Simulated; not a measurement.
**Calculated 115In nuclear quadrupole resonance for ZnIn2O4**

Cell: a computed structure from the Materials Project (it need not be an observed phase), taken as it stands.

```cif
data_ZnIn2O4
_symmetry_space_group_name_H-M 'Fd-3m:1'
_symmetry_Int_Tables_number 227
_cell_length_a 9.0552
_cell_length_b 9.0552
_cell_length_c 9.0552
_cell_angle_alpha 90.000
_cell_angle_beta 90.000
_cell_angle_gamma 90.000
loop_
_atom_site_label
_atom_site_type_symbol
_atom_site_symmetry_multiplicity
_atom_site_Wyckoff_symbol
_atom_site_fract_x
_atom_site_fract_y
_atom_site_fract_z
Zn Zn 8 a 0.7500 0.7500 0.2500
In In 16 d 0.3750 0.3750 0.6250
O O 32 e 0.8811 0.8811 0.3811
```

One atom of each set is listed; the run and its k-mesh use a cell of 14 atoms with edges of 6.40, 6.40, 6.40 Å.

Level of theory: DFT, PBE, plane waves and PAW, scalar-relativistic, 420 eV cutoff, Γ-centred 5×5×5 k-points, Fermi–Dirac smearing 0.02 eV.

115In: I = 9/2, Q = 772.0 mb (year-2017 value). Static lattice, zero field.

**Question.** At which frequencies do the 115In NQR lines lie?

**Answer.** For I = 9/2 and η = 0 the lines are |C_Q|/24 times 1, 2, 3 and 4; η shifts the lowest up most.

| site | atoms | V_zz (10²¹ V/m²) | C_Q (MHz) | η | line frequencies (MHz) |
| --- | --- | --- | --- | --- | --- |
| In | 4 | -1.22 | -22.8 | 0.00 | 0.951, 1.90, 2.85, 3.80 |

**Question.** And for ¹¹³In (I = 9/2, Q = 761.0 mb) on In?

**Answer.** C_Q scales with Q to -22.5 MHz, with lines at 0.938, 1.88, 2.81, 3.75 MHz.

An axis of threefold or higher order runs through In, so V_zz lies along it and η is zero.

Without spin–orbit coupling (the program notes it for In) the gradients can shift by some per cent, and by up to a factor of two, as the program warns.

The run took 19 s of wall time (19 s of CPU time) and 0.67 GiB at its peak, on 1 thread of Intel Xeon Platinum 8259CL CPU @ 2.50GHz (Skylake/Cascade Lake) (x86_64; 32 cores open to the job, memory cap 2.5 GiB, no GPU), a shared host with a load of 0.7 a core.
